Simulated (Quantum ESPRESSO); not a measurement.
A run of Quantum ESPRESSO 7.5:

run.py

```python
import numpy as np
from ase.calculators.espresso import Espresso, EspressoProfile
from ase.io import read

atoms = read('POSCAR')
atoms.set_initial_magnetic_moments([1.0, 1.0, 1.0, 4.0])

input_data = {
    'control': {'calculation': 'scf', 'prefix': 'pwscf', 'outdir': './tmp', 'tprnfor': True, 'tstress': True, 'disk_io': 'low'},
    'system': {'ecutwfc': 45.0, 'ecutrho': 360.0, 'nbnd': 49, 'occupations': 'smearing', 'smearing': 'fd', 'degauss': 0.00367493, 'nspin': 2, 'vdw_corr': 'grimme-d3', 'dftd3_version': 4},
    'electrons': {'conv_thr': 8e-10, 'electron_maxstep': 120, 'mixing_beta': 0.3},
}
pseudopotentials = {'Ni': 'ni_pbesol_v1.4.uspp.F.UPF', 'Mn': 'mn_pbesol_v1.5.uspp.F.UPF'}
profile = EspressoProfile(command='mpirun -n 2 pw.x -nk 2', pseudo_dir='pseudo')
dft = Espresso(profile=profile, input_data=input_data, pseudopotentials=pseudopotentials, kpts=(3, 3, 3), koffset=(0, 0, 0))
atoms.calc = dft

from ase.optimize import LBFGS
from ase.filters import FrechetCellFilter
done = LBFGS(FrechetCellFilter(atoms), trajectory='opt.traj').run(fmax=0.02, steps=30)
print('converged', done)
print('cell (A)', np.round(atoms.cell.cellpar(), 5))
print(f'energy {atoms.get_potential_energy():.8f} eV')
print('forces (eV/A)')
print(np.round(atoms.get_forces(), 6))
print('stress (eV/A^3, Voigt)')
print(np.round(atoms.get_stress(), 8))
print(f'Fermi level {dft.get_fermi_level():.4f} eV')
```

File POSCAR:

```
MnNi3
1.0
    3.5930000000      0.0000000000      0.0000000000
    0.0000000000      3.5930000000      0.0000000000
    0.0000000000      0.0000000000      3.5930000000
Ni Mn
3 1
Direct
    0.5000000000      0.5000000000      0.0000000000
    0.5000000000      0.0000000000      0.5000000000
    0.0000000000      0.5000000000      0.5000000000
    0.0000000000      0.0000000000      0.0000000000
```

Potentials or basis: GBRV 1.5 PBEsol.

Launch:

```bash
$ OMP_NUM_THREADS=1 python run.py
```

Hardware: 2 MPI ranks on Arm Neoverse V1, with other jobs on the host.

Task: Estimate the wall time of this run.

Result: Run time: 100 s on 2 MPI ranks on Arm Neoverse V1 (shared host), peak memory 0.26 GiB a rank. Counts: scf iterations 19, k pools 2, bands 49, ion steps 5, k points 4, g dense 32531.
